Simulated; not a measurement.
## SiO2 under uniaxial strain: field gradients at the nuclei

Cell: a structure deposited in the COD, ions relaxed with PBE at fixed cell.

```
Si O
1.0
     4.77500    0.00000    0.00000
    -2.38750    4.13527    0.00000
     0.00000    0.00000    5.30460
Si O
3 6
Cartesian
  2.1731 0.0000 4.4205
  -1.0865 1.8820 0.8841
  1.3010 2.2533 2.6523
  1.2300 1.2034 3.8907
  0.4272 1.6669 1.4139
  3.1178 0.4635 0.3543
  0.7303 3.6718 3.1821
  2.8147 2.4684 2.1225
  -1.1575 2.9318 4.9503
```

Sites (sets of like atoms) are named by element and the number of their first atom in this list.

The numbers come from a DFT calculation (PBE, plane waves and PAW, scalar-relativistic, 420 eV cutoff, Γ-centred 7×7×6 k-points, Fermi–Dirac smearing 0.02 eV).

The cell is stretched along z (the third Cartesian axis of the run's cell), x and y held, and the ions relax again each time.

| strain along z (%) | Si: V along z (10²¹ V/m²) | O: V along z (10²¹ V/m²) |
| --- | --- | --- |
| -3 | 0.20 | -0.36 |
| -2 | 0.06 | -0.19 |
| -1 | -0.07 | -0.02 |
| 0 | -0.20 | 0.14 |
| +1 | -0.33 | 0.31 |
| +2 | -0.47 | 0.45 |
| +3 | ? | ? |

Question: Estimate the row at +3 % from the others.

Answer: Si: -0.60; O: 0.61. Worked for Si: a straight line through the other 6 rows has a slope of -0.133 × 10²¹ V/m² per per cent of strain and gives -0.60 at +3 %, against -0.60 from the run, so the response is nearly linear here. Worked for O: a straight line through the other 6 rows has a slope of 0.164 × 10²¹ V/m² per per cent of strain and gives 0.63 at +3 %, against 0.61 from the run, so the response is nearly linear here.

At this cell the PBE pressure is 6 GPa, so with PBE the cell would grow if it were relaxed. The cell is 7 % smaller than that of α-quartz at ambient conditions, so the entry probably stands for a crystal under pressure.

Cost: 7 timed runs behind this (inputs of 9 atoms) took 7 to 13 s of wall time each (median 8.3 s), on 4 threads of Intel Xeon Platinum 8488C (Sapphire Rapids). Launch command: `dft run input.yaml --threads 4 --pin off --max-ram 8192MiB --backend cpu --events-out ev --progress --plain --runs-dir out`. The hosts were shared, so the times are rough. The program was a development build.
